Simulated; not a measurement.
## EuAl₂Ge₂

**The experiment.** The Crystallography Open Database holds a measured cell of trigonal EuAl2Ge2 (space group P-3m1) at 293 K (2000): a, c = 4.214, 7.320 Å, 22.51 Å³/atom.

Computed with an electronic-structure code (plane waves, PAW, 420 eV cutoff): PBE+U (U_eff = 6 eV on Eu 4f), scalar-relativistic, collinear spin, 8×8×4 k-mesh, Gaussian smearing of 0.05 eV. The datasets are the program's generated set soft_2.

```
CELL_PARAMETERS angstrom
4.25372 0.00000 0.00000
-2.12686 3.68383 0.00000
0.00000 0.00000 7.32774
ATOMIC_POSITIONS crystal
Eu 0.00000 0.00000 0.00000
Al 0.33333 0.66667 0.62761
Al 0.66667 0.33333 0.37239
Ge 0.33333 0.66667 0.26726
Ge 0.66667 0.33333 0.73274
```

The chain of runs began from a measured cell (COD), expanded in volume.

Magnetic state: ferromagnetic, site spin moments Eu 6.90 μB.

The geometry was relaxed with PBE+U and stays fixed; the gap of the first row includes a band path, the others are on their meshes. A negative pressure means that the level wants a smaller cell.

```
                                                                              level  k-mesh  gap (eV)  P (GPa)  largest spin moment (μB)  f electrons (Löwdin)
                                                      PBE+U (U_eff = 6 eV on Eu 4f)   8×8×4     metal      0.0                      6.90                  6.98
                                                      PBE+U (U_eff = 5 eV on Eu 4f)   8×8×4     metal     -0.1                      6.89                  6.98
                                                      PBE+U (U_eff = 7 eV on Eu 4f)   8×8×4     metal      0.1                      6.91                  6.99
PBE+U (U_eff = 6 eV on Eu 4f) with spin–orbit coupling, moments started along [111]   8×8×4     metal     -0.1                      6.48                  6.98
PBE+U (U_eff = 6 eV on Eu 4f) with spin–orbit coupling, moments started along [001]   8×8×4     metal     -0.1                      6.48                  6.98
```

Task: What do the gap, the largest spin moment and the pressure become under HSE06 (6×6×4)?

Result: Gap zero (metallic), pressure -1.0 GPa, largest spin moment 6.92 μB.

**Why the levels differ.**

To first order a pressure P at this geometry moves the equilibrium volume by ΔV/V ≈ P/B0, with B0 = 53 GPa from PBE+U's equation of state: HSE06 −0.95/53.4 = −1.8 %, about 22.6 Å³/atom (from 22.97). These are estimates, not relaxations.

The database's cell has 22.51 Å³/atom; among these estimates HSE06 comes closest.

From U = 5 to 7 eV on Eu the pressure goes from -0.1 to 0.1 GPa, the crystal stays metallic, and the largest spin moment goes from 6.89 to 6.91 μB.

**Against experiment.** PBE+U gives 4.254, 7.328 Å and 22.97 Å³/atom, +2.0 % in volume (+0.7 % in length) from the database's cell. The axes miss by +0.9 %, +0.1 %. PBE tends to overestimate volumes, and a Hubbard U, which takes the open shell out of the bonding, usually adds to that.

Site moments are integrated over atomic spheres, and over Gaussian weights of 0.5 Å with spin–orbit coupling, which catches less, so rows with and without it don't compare exactly; the coupling itself also lowers spin moments.

The run wasn't fully tested for a lower electronic state. Only parallel moments were tried, so the real magnetic order may be another.

The hybrid's mesh is coarser. The hybrid's pressure is less tightly converged. Pressures are a third of the stress tensor's trace.

Cost: 13 of the runs behind this (inputs of 5 atoms) took 4.1 s to 2 min of wall time each (median 20 s), on 4 threads of Intel Xeon Platinum 8488C (Sapphire Rapids). Of these: PBE+U single point (2 runs), 4.1 to 5.4 s each; PBE+U fixed-volume relaxation (7 runs), 14 to 20 s each; PBE+U single point with spin-orbit coupling (2 runs), 25 to 73 s each; HSE06 single point, 2 min. Launch command: `dft run input.yaml --threads 4 --pin off --max-ram 7168MiB --backend cpu --events-out ev --progress --plain --runs-dir out`. The times give a sense of scale, and aren't a controlled comparison. The hosts were shared with other jobs. The program was a development build.
